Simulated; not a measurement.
Structure: SiS2 (started from an entry of an open crystallographic database), at its r2SCAN minimum. It is tetragonal, I-42d (No. 122); a = 5.557 Å, c = 8.691 Å in the conventional setting, 22.36 Å³ an atom. Si is surrounded by 4 S at 2.14 Å; S is surrounded by 2 Si at 2.14 Å.

```cif
data_structure
_symmetry_space_group_name_H-M 'P 1'
_symmetry_Int_Tables_number 1
_cell_length_a 5.8585
_cell_length_b 5.8585
_cell_length_c 5.8585
_cell_angle_alpha 123.376
_cell_angle_beta 123.376
_cell_angle_gamma 84.246
_cell_volume 134.19
loop_
_atom_site_label
_atom_site_type_symbol
_atom_site_fract_x
_atom_site_fract_y
_atom_site_fract_z
_atom_site_occupancy
Si1 Si 0.00000 0.00000 0.00000 1
Si2 Si 0.75000 0.25000 0.50000 1
S1 S 0.37500 0.34251 0.46751 1
S2 S 0.65749 0.12500 0.03249 1
S3 S 0.87500 0.90749 0.53249 1
S4 S 0.09251 0.62500 0.96751 1
```

4 runs of the program on this cell differ in the functional (and in the settings that go with it). Levels are in eV from each run's valence top; v1 is the last filled band, c1 the first empty one.

Run A, mean stress +1.9 GPa (compression positive):

| point | v2 | v1 | c1 | c2 |
| --- | --- | --- | --- | --- |
| Γ | -0.50 | -0.15 | 3.19 | 4.17 |
| X | -0.22 | -0.22 | 3.79 | 3.79 |
| P | -0.48 | -0.48 | 3.88 | 3.88 |

Run B, mean stress -0.1 GPa (compression positive):

| point | v2 | v1 | c1 | c2 |
| --- | --- | --- | --- | --- |
| Γ | -0.48 | -0.13 | 4.20 | 5.41 |
| X | -0.24 | -0.24 | 4.95 | 4.95 |
| P | -0.51 | -0.51 | 5.05 | 5.05 |

Run C, mean stress -1.8 GPa (compression positive):

| point | v2 | v1 | c1 | c2 |
| --- | --- | --- | --- | --- |
| Γ | -0.51 | -0.16 | 2.99 | 3.94 |
| X | -0.23 | -0.23 | 3.64 | 3.64 |
| P | -0.50 | -0.50 | 3.74 | 3.74 |

Run D, mean stress 0.0 GPa (compression positive):

| point | v2 | v1 | c1 | c2 |
| --- | --- | --- | --- | --- |
| Γ | -0.51 | -0.16 | 3.54 | 4.79 |
| X | -0.23 | -0.23 | 4.24 | 4.24 |
| P | -0.49 | -0.49 | 4.34 | 4.34 |

Question: Match the runs to LDA, PBE, r2SCAN, HSE06.

Answer: A is PBE, B is HSE06, C is LDA, D is r2SCAN. In order of the gap: LDA 2.99, PBE 3.19, r2SCAN 3.54, HSE06 4.20 eV.

The values are computed, spin-unpolarised, and not measurements.

The program warns that its thresholds are loose for a hybrid's stress.

The meshes of the hybrids are coarse, so their gaps aren't converged to the digits shown.

Wall time of the runs with 6 atoms in the input: LDA single point, 5.6 s on 2 threads; PBE band structure, 9.7 s on 2 threads; r2SCAN single point, 11 s on 2 threads; PBE relaxation, 22 s on 2 threads; r2SCAN relaxation, 41 s on 2 threads; HSE06 single point, 1.7 min on one NVIDIA H100 GPU, with 2 threads. They ran on 2 threads of AMD EPYC 7R13 (Zen 3), plus one NVIDIA H100 GPU for one of the runs. Each time covers all that its run computed. The hosts were shared, so the times are rough. The program was a development build.
